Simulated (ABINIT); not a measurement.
The system is HgSe.

```
CELL_PARAMETERS angstrom
0.00000 2.90461 2.90461
2.90461 0.00000 2.90461
2.90461 2.90461 0.00000
ATOMIC_POSITIONS crystal
Hg 0.00000 0.00000 0.00000
Se 0.50000 0.50000 0.50000
```

Measurements of this composition are mostly on another form, of space group No. 216.

Base run:

- Program: ABINIT 10.8.3 (patched build)
- Functional: PW91
- Potentials or basis: JTH PAW PBE v2.0
- Cutoff: 626 eV
- k mesh: 8 × 8 × 8
- Occupations: fermi-dirac, width 0.05 eV
- Spin: no spin polarisation

Its results: band gap on the k mesh none (metal or under the smearing width); pressure -0.5 GPa.

Question: The run is repeated on the same cell with these changes: functional from PW91 to PBEsol. What comes out?

Answer: Band gap on the k mesh none (metal or under the smearing width); pressure -4.2 GPa.

PBEsol binds more tightly than PW91, so the same cell stands under less pressure.

Caveats: the PAW data sets were made with another functional, which shifts forces and pressure a little.

Wall time of the runs with 2 atoms in the input: PW91 single point, 95 s; PBEsol single point, 95 s. They ran on one thread of Arm Neoverse N1. Launch command: `abinit run.abi > log 2>&1`. This isn't a like-for-like benchmark. The hosts were shared, so the times are rough.
